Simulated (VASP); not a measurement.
# LaO (Fm-3m) in VASP: equation of state

Aim: energy against volume of LaO in PBE, for its equilibrium volume and stiffness.

Everything below comes from runs of VASP 6.6.1. Logs are shortened: lines on timing, memory, paths and dates and some standing lists are left out, and cuts for length are marked.

## 1. The structure

Symmetry: Fm-3m, No. 225, cubic system. The conventional cell has a = 5.142 Å, b = 5.142 Å, c = 5.142 Å, α = 90.00°, β = 90.00°, γ = 90.00°. La (site symmetry m-3m) has 6 O at 2.57 Å as nearest neighbours. O (site symmetry m-3m) has 6 La at 2.57 Å as nearest neighbours.

The cell comes from a database or a generator and needn't be the stable form of this composition.

## 2. Equation of state, PBE, 15.98 Å³/atom (volume scaled by 0.94)

Input file INCAR:

```
PREC = Accurate
ENCUT = 520
EDIFF = 1E-7
ISMEAR = -1
SIGMA = 0.05
LREAL = F
LASPH = T
NELM = 100
ALGO = Normal
ISIF = 2
LWAVE = F
LCHARG = F
GGA = PE
NBANDS = 16
```

Input file KPOINTS:

```
regular mesh
0
Gamma
  9 9 9
```

Input file POSCAR:

```
LaO
1.0
    0.0000000000      2.5185732109      2.5185732109
    2.5185732109      0.0000000000      2.5185732109
    2.5185732109      2.5185732109      0.0000000000
La O
1 1
Direct
    0.0000000000      0.0000000000      0.0000000000
    0.5000000000      0.5000000000      0.5000000000
```

Potentials or basis: VASP PAW PBE potentials, release 64 (La, O).

Command:

```sh
$ cat potpaw_PBE.64/La/POTCAR potpaw_PBE.64/O/POTCAR > POTCAR
$ mpirun -np 1 vasp_std > vasp.out
```

OUTCAR:

```text
PREC = Accurate
   ENCUT = 520
   EDIFF = 1E-7
   ISMEAR = -1
   LREAL = F
   LASPH = T
   NELM = 100
   ISIF = 2
   GGA = PE

 ion  position               nearest neighbor table
   1  0.000  0.000  0.000-   2 2.52   2 2.52   2 2.52   2 2.52   2 2.52   2 2.52
   2  0.500  0.500  0.500-   1 2.52   1 2.52   1 2.52   1 2.52   1 2.52   1 2.52

  LATTYP: Found a face centered cubic cell.
 ALAT       =     5.0371464218

  Lattice vectors:

 A1 = (   0.0000000000,   2.5185732109,   2.5185732109)
 A2 = (   2.5185732109,   0.0000000000,   2.5185732109)
 A3 = (   2.5185732109,   2.5185732109,   0.0000000000)

Analysis of symmetry for initial positions (statically):
=====================================================================
 Subroutine PRICEL returns:
 Original cell was already a primitive cell.

 Routine SETGRP: Setting up the symmetry group for a
 face centered cubic supercell.

 Subroutine GETGRP returns: Found 48 space group operations
 (whereof 48 operations were pure point group operations)
 out of a pool of 48 trial point group operations.

The static configuration has the point symmetry O_h .

Analysis of symmetry for dynamics (positions and initial velocities):
=====================================================================
 Subroutine PRICEL returns:
 Original cell was already a primitive cell.

 Routine SETGRP: Setting up the symmetry group for a
 face centered cubic supercell.

 Subroutine GETGRP returns: Found 48 space group operations
 (whereof 48 operations were pure point group operations)
 out of a pool of 48 trial point group operations.

The dynamic configuration has the point symmetry O_h .

 Subroutine INISYM returns: Found 48 space group operations
 (whereof 48 operations are pure point group operations),
 and found     1 'primitive' translations

----------------------------------------------------------------------------------------

                                     Primitive cell

  volume of cell :      31.9517

  direct lattice vectors                    reciprocal lattice vectors
     0.000000000  2.518573211  2.518573211    -0.198525101  0.198525101  0.198525101
     2.518573211  0.000000000  2.518573211     0.198525101 -0.198525101  0.198525101
     2.518573211  2.518573211  0.000000000     0.198525101  0.198525101 -0.198525101

  length of vectors
     3.561800393  3.561800393  3.561800393     0.343855561  0.343855561  0.343855561

  position of ions in fractional coordinates (direct lattice)
     0.000000000  0.000000000  0.000000000
     0.500000000  0.500000000  0.500000000

  ion indices of the primitive-cell ions
   primitive index   ion index
                 1           1
                 2           2

----------------------------------------------------------------------------------------

 KPOINTS: regular mesh

Automatic generation of k-mesh.
 Grid dimensions read from file:
 generate k-points for:    9    9    9

 Generating k-lattice:

  Cartesian coordinates                     Fractional coordinates (reciprocal lattice)
    -0.022058345  0.022058345  0.022058345     0.111111111  0.000000000  0.000000000
     0.022058345 -0.022058345  0.022058345     0.000000000  0.111111111  0.000000000
     0.022058345  0.022058345 -0.022058345     0.000000000  0.000000000  0.111111111

  Length of vectors
     0.038206173  0.038206173  0.038206173

  Shift w.r.t. Gamma in fractional coordinates (k-lattice)
     0.000000000  0.000000000  0.000000000

 Subroutine IBZKPT returns following result:
 ===========================================

 Found     35 irreducible k-points:

 Following reciprocal coordinates:
            Coordinates               Weight
  0.000000  0.000000  0.000000      1.000000
  0.111111  0.000000  0.000000      8.000000
  0.222222  0.000000  0.000000      8.000000
  0.333333  0.000000  0.000000      8.000000
  0.444444  0.000000  0.000000      8.000000
  0.111111  0.111111  0.000000      6.000000
[... 27 lines left out ...]
 -0.333333  0.444444  0.111111     24.000000
 -0.333333  0.444444  0.222222     24.000000
   k-points           NKPTS =     35   k-points in BZ     NKDIM =     35   number of bands    NBANDS=     16
   number of dos      NEDOS =    301   number of ions     NIONS =      2
   total plane-waves  NPLWV =  21952
   dimension x,y,z NGX =    28 NGY =   28 NGZ =   28
   dimension x,y,z NGXF=    56 NGYF=   56 NGZF=   56
   ions per type =               1   1
   NGX,Y,Z   is equivalent  to a cutoff of  13.07, 13.07, 13.07 a.u.
   NGXF,Y,Z  is equivalent  to a cutoff of  26.14, 26.14, 26.14 a.u.
 SYSTEM =  unknown system
   PREC   = accura    normal or accurate (medium, high low for compatibility)
   ISTART =      0    job   : 0-new  1-cont  2-samecut
   ICHARG =      2    charge: 1-file 2-atom 10-const
   ISPIN  =      1    spin polarized calculation?
   LNONCOLLINEAR =      F non collinear calculations
   LSORBIT =      F    spin-orbit coupling
   LASPH  =      T    aspherical Exc in radial PAW
   ENCUT  =  520.0 eV  38.22 Ry    6.18 a.u.   6.62  6.62  6.62*2*pi/ulx,y,z
   NELM   =    100;   NELMIN=  2; NELMDL= -5     # of ELM steps
   EDIFF  = 0.1E-06   stopping-criterion for ELM
   LREAL  =      F    real-space projection
   EDIFFG = 0.1E-05   stopping-criterion for IOM
   NSW    =      0    number of steps for IOM
   IBRION =     -1    ionic relax: 0-MD 1-quasi-New 2-CG
   NFREE  =      0    steps in history (QN), initial steepest desc. (CG)
   ISIF   =      2    stress and relaxation
   ISYM   =      2    0-nonsym 1-usesym 2-fastsym
   POTIM  = 0.5000    time-step for ionic-motion
   TEBEG  =    0.0;   TEEND  =   0.0 temperature during run
   PSTRESS=    0.0 pullay stress
   NELECT =      17.0000    total number of electrons
   NUPDOWN=      -1.0000    fix difference up-down
   EMIN   =  10.00;   EMAX   =-10.00  energy-range for DOS
   EFERMI =   0.00;   METHOD = LEGACY
   ISMEAR =    -1;   SIGMA  =   0.05  broadening in eV -4-tet -1-fermi 0-gaus
   EFERMI_NEDOS =   21; number of points for ismear=-14 and -15
   IALGO  =     38    algorithm
   IMIX   =      4    mixing-type and parameters
     AMIX     =   0.40;   BMIX     =  1.00
     AMIX_MAG =   1.60;   BMIX_MAG =  1.00
  volume/ion in A,a.u.               =      15.98       107.81
  Fermi-wavevector in a.u.,A,eV,Ry     =   1.326559  2.506833 23.942971  1.759759
  Thomas-Fermi vector in A             =   2.455937
   LORBIT       =      0    0 simple, 1 ext, 2 COOP (PROOUT), +10 PAW based schemes
   GGA     = PE    functional components
   LHFCALC =     F    Hartree Fock is set to
   AEXX    =    0.0000 exact exchange contribution
   IVDW    =     0    specifies the selected vdW correction
   LEPSILON=     F    determine dielectric tensor
   LRPA    =     F    only Hartree local field effects (RPA)
 non-spin polarized calculation
  energy-cutoff  :      520.00
  volume of cell :       31.95
 maximum number of plane-waves:       889
   NGX = 13   NGY = 13   NGZ = 13

 number of electron      16.9999996 magnetization

 Free energy of the ion-electron system (eV)
  ---------------------------------------------------
  ext. energy  EPLUGINS =         0.00000000
  ---------------------------------------------------
  free energy    TOTEN  =       -15.48668446 eV

  energy without entropy =      -15.47953910  energy(sigma->0) =      -15.48311178

 E-fermi :  11.4719     XC(G=0): -11.3839

 val. band max:       11.4274669282   @ k =   0.3333   0.1111   0.0000
 cond. band min:      11.5178048649   @ k =   0.1111   0.1111   0.0000
 fundamental gap:      0.0903379367
 Fermi energy:        11.4719226321

 k-point     1 :       0.0000    0.0000    0.0000
  band No.  band energies     occupation
      1     -21.4775      2.00000
      2      -7.6576      2.00000
      3      -4.1372      2.00000
      4      -4.1372      2.00000
      5      -4.1372      2.00000
      6       6.9427      2.00000
[... 8 lines left out ...]
     15      14.4579      0.00000
     16      14.4579      0.00000

 k-point     2 :       0.1111    0.0000    0.0000
  band No.  band energies     occupation
      1     -21.4265      2.00000
      2      -7.9163      2.00000
      3      -4.1571      2.00000
      4      -4.1571      2.00000
      5      -4.0392      2.00000
      6       6.6537      2.00000
[... 8 lines left out ...]
     15      14.3977      0.00000
     16      14.4611      0.00000

 k-point     3 :       0.2222    0.0000    0.0000
  band No.  band energies     occupation
      1     -21.2934      2.00000
      2      -8.5118      2.00000
      3      -4.2064      2.00000
      4      -4.2064      2.00000
      5      -3.8506      2.00000
      6       6.0361      2.00000
[... 8 lines left out ...]
     15      14.4693      0.00000
     16      14.4874      0.00000

 k-point     4 :       0.3333    0.0000    0.0000
  band No.  band energies     occupation
      1     -21.1341      2.00000
      2      -9.1247      2.00000
      3      -4.2606      2.00000
      4      -4.2606      2.00000
      5      -3.7014      2.00000
      6       5.4464      2.00000
[... 8 lines left out ...]
     15      14.2803      0.00000
     16      14.4787      0.00000
[... 533 lines left out ...]
 k-point    33 :      -0.4444    0.4444    0.1111
  band No.  band energies     occupation
      1     -20.8958      2.00000
      2      -8.4465      2.00000
      3      -6.0460      2.00000
      4      -5.1930      2.00000
      5      -4.5252      2.00000
      6       6.6788      2.00000
[... 8 lines left out ...]
     15      14.4838      0.00000
     16      14.6936      0.00000

 k-point    34 :      -0.3333    0.4444    0.1111
  band No.  band energies     occupation
      1     -20.8799      2.00000
      2      -8.6157      2.00000
      3      -6.0504      2.00000
      4      -5.2688      2.00000
      5      -4.1922      2.00000
      6       6.1396      2.00000
[... 8 lines left out ...]
     15      14.3691      0.00000
     16      14.7303      0.00000

 k-point    35 :      -0.3333    0.4444    0.2222
  band No.  band energies     occupation
      1     -20.8843      2.00000
      2      -8.7201      2.00000
      3      -5.7072      2.00000
      4      -5.6172      2.00000
      5      -3.9227      2.00000
      6       5.7760      2.00000
[... 8 lines left out ...]
     15      14.2502      0.00000
     16      14.9144      0.00000

------------------------ aborting loop because EDIFF is reached ----------------------------------------

  FORCE on cell =-STRESS in cart. coord.  units (eV):
  Direction    XX          YY          ZZ          XY          YZ          ZX
  --------------------------------------------------------------------------------------
  -------------------------------------------------------------------------------------
  Total        2.1030536      2.1030536      2.1030536      0.0000000      0.0000000      0.0000000
  in kB      105.4550027    105.4550027    105.4550027      0.0000000      0.0000000      0.0000000
  external PRESSURE =     105.4550027 kB  Pullay stress =       0.0000000 kB

 VOLUME and BASIS-vectors are now :
 -----------------------------------------------------------------------------
  energy-cutoff  :      520.00
  volume of cell :       31.95
      direct lattice vectors                 reciprocal lattice vectors
     0.000000000  2.518573211  2.518573211    -0.198525101  0.198525101  0.198525101
     2.518573211  0.000000000  2.518573211     0.198525101 -0.198525101  0.198525101
     2.518573211  2.518573211  0.000000000     0.198525101  0.198525101 -0.198525101

 POSITION                                       TOTAL-FORCE (eV/Angst)
 -----------------------------------------------------------------------------------
      0.00000      0.00000      0.00000        -0.000000     -0.000000      0.000000
      2.51857      2.51857      2.51857         0.000000      0.000000     -0.000000
 -----------------------------------------------------------------------------------
    total drift:                                0.000000      0.000000      0.000000

  FREE ENERGIE OF THE ION-ELECTRON SYSTEM (eV)
  ---------------------------------------------------
  free  energy   TOTEN  =       -15.4866844625 eV

  energy  without entropy=      -15.4795391043  energy(sigma->0) =      -15.48311178
```

Wall time 38 s (1 thread of Intel Xeon Platinum 8375C at 2.90GHz (Ice Lake), shared host); peak memory 0.17 GiB.

What came out:

| Property | Result |
| --- | --- |
| Free energy | -15.4867 eV |
| Pressure | 10.5 GPa |
| Band gap on the k mesh | none (metal or under the smearing width) |

Caveat: an odd number of electrons without spin polarisation forces a metal; a magnetic or distorted state may lie lower.

## 3. Equation of state, PBE, 16.32 Å³/atom (volume scaled by 0.96)

Input file INCAR:

```
SYSTEM = LaO
  PREC = Accurate
  ENCUT = 520
  EDIFF = 1E-7
  ISMEAR = -1
  SIGMA = 0.05
  LREAL = .FALSE.
  LASPH = .TRUE.
  NELM = 60
  ALGO = Normal
  ISIF = 2
  LWAVE = .FALSE.
  LCHARG = .FALSE.
  GGA = PE
  NBANDS = 16
```

Input file KPOINTS:

```
regular mesh
0
G
  9 9 9
  0 0 0
```

Input file POSCAR:

```
LaO
1.0
    0.0000000000      2.5363102263      2.5363102263
    2.5363102263      0.0000000000      2.5363102263
    2.5363102263      2.5363102263      0.0000000000
La O
1 1
Direct
    0.0000000000      0.0000000000      0.0000000000
    0.5000000000      0.5000000000      0.5000000000
```

Potentials or basis: VASP PAW PBE potentials, release 64 (La, O).

Command:

```sh
$ cat potpaw_PBE.64/La/POTCAR potpaw_PBE.64/O/POTCAR > POTCAR
$ mpirun -np 1 vasp_std > vasp.out
```

Wall time 47 s (1 thread of Intel Xeon Platinum 8375C at 2.90GHz (Ice Lake), shared host); peak memory 0.18 GiB.

Results (log left out):

* Free energy: -15.5245 eV
* Pressure: 7.1 GPa
* Band gap on the k mesh: none (metal or under the smearing width)

Caveat: an odd number of electrons without spin polarisation forces a metal; a magnetic or distorted state may lie lower.

## 4. Equation of state, PBE, 16.66 Å³/atom (volume scaled by 0.98)

Input file INCAR:

```
PREC = Accurate
ENCUT = 520
EDIFF = 1E-7
ISMEAR = -1
SIGMA = 0.05
LREAL = F
LASPH = T
NELM = 80
ALGO = Normal
ISIF = 2
LWAVE = F
LCHARG = F
GGA = PE
NBANDS = 16
```

Input file KPOINTS:

```
regular mesh
0
Gamma
  9 9 9
```

Input file POSCAR:

```
LaO
1.0
    0.0000000000      2.5538025738      2.5538025738
    2.5538025738      0.0000000000      2.5538025738
    2.5538025738      2.5538025738      0.0000000000
La O
1 1
Direct
    0.0000000000      0.0000000000      0.0000000000
    0.5000000000      0.5000000000      0.5000000000
```

Command:

```sh
$ cat potpaw_PBE.64/La/POTCAR potpaw_PBE.64/O/POTCAR > POTCAR
$ mpirun -np 1 vasp_std > vasp.out
```

It took 36 s on 1 thread of Intel Xeon Platinum 8375C at 2.90GHz (Ice Lake), shared host; peak memory 0.17 GiB.

The run converged. Its results:

```
Free energy            : -15.5485 eV
Pressure               : 4.0 GPa
Band gap on the k mesh : none (metal or under the smearing width)
```

Caveat: an odd number of electrons without spin polarisation forces a metal; a magnetic or distorted state may lie lower.

## 5. Equation of state, PBE, 17.34 Å³/atom (volume scaled by 1.02)

Input file INCAR:

```
  PREC = Accurate
  ENCUT = 520
  EDIFF = 1E-7
  ISMEAR = -1
  SIGMA = 0.05
  LREAL = False
  LASPH = True
  NELM = 100
  ALGO = Normal
  ISIF = 2
  LWAVE = False
  LCHARG = False
  GGA = PE
  NBANDS = 16
```

Input file KPOINTS:

```
Automatic mesh
0
Gamma
  9 9 9
```

Input file POSCAR:

```
LaO
1.0
    0.0000000000      2.5880858938      2.5880858938
    2.5880858938      0.0000000000      2.5880858938
    2.5880858938      2.5880858938      0.0000000000
La O
1 1
Direct
    0.0000000000      0.0000000000      0.0000000000
    0.5000000000      0.5000000000      0.5000000000
```

Command:

```sh
$ cat potpaw_PBE.64/La/POTCAR potpaw_PBE.64/O/POTCAR > POTCAR
$ mpirun -np 1 vasp_std > vasp.out
```

It took 46 s on 1 thread of Intel Xeon Platinum 8375C at 2.90GHz (Ice Lake), shared host; peak memory 0.17 GiB.

Results (log left out):

```yaml
Free_energy: -15.5604 eV
Pressure: -1.2 GPa
Band_gap_on_the_k_mesh: none (metal or under the smearing width)
```

Caveat: an odd number of electrons without spin polarisation forces a metal; a magnetic or distorted state may lie lower.

## 6. Equation of state, PBE, 17.68 Å³/atom (volume scaled by 1.04)

Input file INCAR:

```
SYSTEM = LaO
PREC = Accurate
ENCUT = 520
EDIFF = 1E-7
ISMEAR = -1
SIGMA = 0.05
LREAL = .FALSE.
LASPH = .TRUE.
NELM = 80
ALGO = Normal
ISIF = 2
LWAVE = .FALSE.
LCHARG = .FALSE.
GGA = PE
NBANDS = 16
```

Input file KPOINTS:

```
Automatic mesh
0
G
  9 9 9
  0 0 0
```

Input file POSCAR:

```
LaO
1.0
    0.0000000000      2.6048921173      2.6048921173
    2.6048921173      0.0000000000      2.6048921173
    2.6048921173      2.6048921173      0.0000000000
La O
1 1
Direct
    0.0000000000      0.0000000000      0.0000000000
    0.5000000000      0.5000000000      0.5000000000
```

Potentials or basis: VASP PAW PBE potentials, release 64 (La, O).

Command:

```sh
$ cat potpaw_PBE.64/La/POTCAR potpaw_PBE.64/O/POTCAR > POTCAR
$ mpirun -np 1 vasp_std > vasp.out
```

It took 42 s on 1 thread of Intel Xeon Platinum 8375C at 2.90GHz (Ice Lake), shared host; peak memory 0.18 GiB.

Results (log left out):

- Free energy: -15.5507 eV
- Pressure: -3.5 GPa
- Band gap on the k mesh: none (metal or under the smearing width)

Caveat: an odd number of electrons without spin polarisation forces a metal; a magnetic or distorted state may lie lower.

## 7. Equation of state, PBE, 18.02 Å³/atom (volume scaled by 1.06)

Input file INCAR:

```
ALGO = Normal ; EDIFF = 1E-7
ENCUT = 520 ; GGA = PE
ISIF = 2 ; ISMEAR = -1
LASPH = T ; LCHARG = F
LREAL = F ; LWAVE = F
NBANDS = 16 ; NELM = 100
PREC = Accurate ; SIGMA = 0.05
```

Input file KPOINTS:

```
k-points
0
Gamma
  9 9 9
```

Input file POSCAR:

```
LaO
1.0
    0.0000000000      2.6214842342      2.6214842342
    2.6214842342      0.0000000000      2.6214842342
    2.6214842342      2.6214842342      0.0000000000
La O
1 1
Direct
    0.0000000000      0.0000000000      0.0000000000
    0.5000000000      0.5000000000      0.5000000000
```

Command:

```sh
$ cat potpaw_PBE.64/La/POTCAR potpaw_PBE.64/O/POTCAR > POTCAR
$ mpirun -np 1 vasp_std > vasp.out
```

Run time: 40 s. Hardware: 1 thread of Intel Xeon Platinum 8375C at 2.90GHz (Ice Lake), shared host; peak memory 0.18 GiB.

Results (log left out):

* Free energy: -15.5321 eV
* Pressure: -5.5 GPa
* Band gap on the k mesh: none (metal or under the smearing width)

Caveat: an odd number of electrons without spin polarisation forces a metal; a magnetic or distorted state may lie lower.

## 8. Equation of state, PBE

Potentials or basis: VASP PAW PBE potentials, release 64 (La, O).

No new run: the results of the series are fitted here.

Results:

| Quantity | Value |
| --- | --- |
| Equilibrium volume | 17.18 Å³/atom |
| Bulk modulus | 125 GPa |
| Pressure derivative of the bulk modulus | 4.5 |

Energy against volume, from the lowest point:
```tsv
volume (Å³/atom)	energy (meV/atom)
15.976	36.84
16.316	17.93
16.656	5.94
16.996	0.18
17.335	0.00
17.675	4.81
18.015	14.11
```

Spin-orbit coupling is left out, which matters for the levels of La.
